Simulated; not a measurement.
FeAsS, a database entry at a rescaled volume

```
Fe As S
1.0
     5.69537    0.00000    0.00000
     0.00000    5.62243    0.00000
    -2.16741    0.00000    5.31372
Fe As S
4 4 4
Direct
  0.27200 0.00000 0.28900
  0.72800 0.00000 0.71100
  0.27500 0.50200 0.78700
  0.72500 0.49800 0.21300
  0.15400 0.37100 0.36300
  0.84600 0.62900 0.63700
  0.15500 0.12900 0.86300
  0.84500 0.87100 0.13700
  0.34600 0.63000 0.17500
  0.65400 0.37000 0.82500
  0.34300 0.86900 0.67500
  0.65700 0.13100 0.32500
```

Method: r2SCAN, no spin polarisation; PAW, plane waves to 500 eV, 4×3×4 (shifted by 0, 0.5, 0 steps) mesh, fermi-dirac occupations (width 0.0131 eV), atoms fixed.

Forces: The largest is on Fe1 (and as large on other atoms): 1.83 eV/Å, components (1.52, -0.82, 0.61). It makes 73° with the line to a nearest neighbour, S11 at 2.22 Å.
Stress: The pressure is 1.1 GPa (compression positive), so with the atoms held at these fractions the cell would first expand; the forces are large, so a full relaxation may end otherwise. The principal stresses 0.0, 0.7, 2.7 GPa differ, so its shape would change too.
Electronic structure: The gap on the k mesh is 0.42 eV; the mesh may miss the band edges, so the true gap of this level can be smaller.
Charges: Bader charges in e: Fe +0.52, As +0.11, S -0.63. In the mean Fe gives up most and S takes most.
Band edges: Within 0.7 eV of the edges, the states project mainly on Fe d (79 %) below the gap and on Fe d (65 %) and S p (23 %) above it.

Origin: a database entry at a rescaled volume. Caveats: no spin polarisation, so a magnetic state may lie lower; an odd or shifted mesh can miss the band edges, so this level's true gap may be smaller; atoms or cell far from equilibrium.

The run behind this (12 atoms in its input) took 5.1 min on one thread (processor not recorded). The program was a development build.
